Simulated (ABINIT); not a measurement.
## TePd: single point with PBEsol

Crystal: TePd.

```
Te Pd
1.0
     4.15210    0.00000    0.00000
    -2.07605    3.59582    0.00000
     0.00000    0.00000    5.67190
Te Pd
2 2
Direct
  0.66667 0.33333 0.75000
  0.33333 0.66667 0.25000
  0.00000 0.00000 0.50000
  0.00000 0.00000 0.00000
```

```
Program             : ABINIT 10.8.3 (patched build)
Task                : single point
Functional          : PBEsol
Potentials or basis : PseudoDojo NC SR PBEsol v0.4.1 standard
Cutoff              : 1007 eV
k mesh              : 5 × 5 × 4
Occupations         : fermi-dirac, width 0.05 eV
Spin                : no spin polarisation
```

```json
{"Pressure": "-1.0 GPa", "Band gap on the k mesh": "none (metal or under the smearing width)", "Valence electrons inside the program's atomic spheres": "Te 11.91; Pd 15.30"}
```

Stress tensor (GPa, compression positive):
```
-0.71  0.00  0.00
 0.00 -0.71  0.00
 0.00  0.00 -1.69
```

Levels at points of the mesh, in eV from the Fermi level:
```csv
k point,band 32,band 33,band 34,band 35,band 36,band 37
"(0.00, 0.00, 0.00)",-1.12,-0.28,0.46,1.77,1.77,2.28
"(0.00, 0.00, 0.50)",-1.88,0.84,0.84,0.84,0.84,4.44
```

Run time: 110 s on 1 thread of Intel(R) Xeon(R) 6975P-C (Granite Rapids), with other jobs on the host, peak memory 0.14 GiB.

Spin-orbit coupling is left out, which matters for the levels of Te.
